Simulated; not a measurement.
ZrNb: what changed settings do

The reference input for the program (plane-wave DFT with PAW):

```yaml
crystal:
  lattice:
    - [1.720188, -2.439556, 0.0]
    - [1.720188, 2.439556, 0.0]
    - [0.0, 0.0, 4.869488]
  atoms:
    - { symbol: Zr, position: [0.5, 0.5, 0.5] }
    - { symbol: Nb, position: [0.0, 0.0, 0.0] }
basis:
  ecutwfc: 420
kpoints:
  mp_grid: { grid: [6, 6, 4] }
hamiltonian:
  xc: pbe
scf:
  occupations: { method: gaussian, width: 0.1 }
output:
  forces: true
  stress: true
  eigenvalues: true
```

Command:

```bash
dft run input.yaml --threads 1 --pin off --max-ram 1331MiB --backend cpu --events-out ev --progress --plain --runs-dir out
```

The run converges in 7 SCF iterations on 39 irreducible k-points: pressure -1.71 GPa, no gap.

These settings were drawn at random to show what each does; none of the numbers is a converged property of the crystal. Each trial's input is given as a difference from the reference's; energies are extrapolated to zero smearing where there is one, and pressure is positive in compression. Charged cells sit in a uniform background, and their pressures hang on that convention.

Trial 1:

```diff
 crystal:
   atoms:
-    - { symbol: Zr, position: [0.5, 0.5, 0.5] }
-    - { symbol: Nb, position: [0.0, 0.0, 0.0] }
+    - { symbol: Zr, position: [0.5029560274, 0.4417372985, 0.508577772] }
+    - { symbol: Nb, position: [-0.0235064672, -0.0221510856, -0.0203864884] }
 basis:
-  ecutwfc: 420
+  ecutwfc: 40
 kpoints:
-  mp_grid: { grid: [6, 6, 4] }
+  mp_grid: { grid: [2, 2, 1] }
 hamiltonian:
+  hubbard: { sites: [{ species: Zr, l: d, u_eff: 3.5 }] }
 scf:
-  occupations: { method: gaussian, width: 0.1 }
+  occupations: { method: methfessel_paxton, width: "0.1 eV/atom" }
+  n_extra_bands: 30
+  max_iter: 88
```

What does the program give?

The program refuses the input:

```text
Error: YAML parse error: error: line 17 column 52: unknown unit factor `eV/atom`
```

Next try, with these keys changed back:

```diff
 scf:
-  occupations: { method: methfessel_paxton, width: "0.1 eV/atom" }
+  occupations: { method: gaussian, width: 0.1 }
```

The program refuses the input:

```text
Error: inconsistent input (scf.n_extra_bands, basis.ecutwfc, kpoints): n_bands = 43 exceeds the smallest per-k basis n_pw = 22 (k-point 1, counted from 0 among those solved) — raise basis.ecutwfc or lower scf.n_extra_bands
```

Next try, with these keys changed back:

```diff
 basis:
-  ecutwfc: 40
+  ecutwfc: 420
```

The run converges in 30 SCF iterations on 4 irreducible k-points: pressure -8.56 GPa, largest force 1.390 eV/Å, no gap. It warns that the count of filled bands differs between k-points. Under a U the state reached may not be the lowest.

Trial 2:

```diff
 basis:
-  ecutwfc: 420
+  ecutwfc: 260
 hamiltonian:
-  xc: pbe
+  xc: pbesol
 scf:
+  algorithm: direct_min
+  convergence: { dr2_threshold: "1e-12 eV" }
+  max_iter: 71
```

How does this run end?

The run converges in 10 SCF iterations on 39 irreducible k-points: pressure -6.84 GPa, no gap. It warns that the cutoff lies under the recommended one, 420 eV for these potentials.

Trial 3:

```diff
 kpoints:
-  mp_grid: { grid: [6, 6, 4] }
+  mp_grid: { kspacing: 0.66 }
+magnetization:
+  spin_polarized: true
```

What does the program give?

The run converges in 22 SCF iterations on 14 irreducible k-points: energy 18.5 meV per atom below the reference, pressure -0.25 GPa, no gap, cell moment 0.30 μB. It warns that no starting moments were given.

Trial 4:

```diff
+total_charge: -40
 basis:
-  ecutwfc: 420
+  ecutwfc: "22 Ha"
 hamiltonian:
+  dispersion: d3bj
 scf:
+  max_iter: 52
```

What happens?

The run converges in 10 SCF iterations on 39 irreducible k-points: pressure 315 GPa (with the neutralising background of the charged cell), no gap.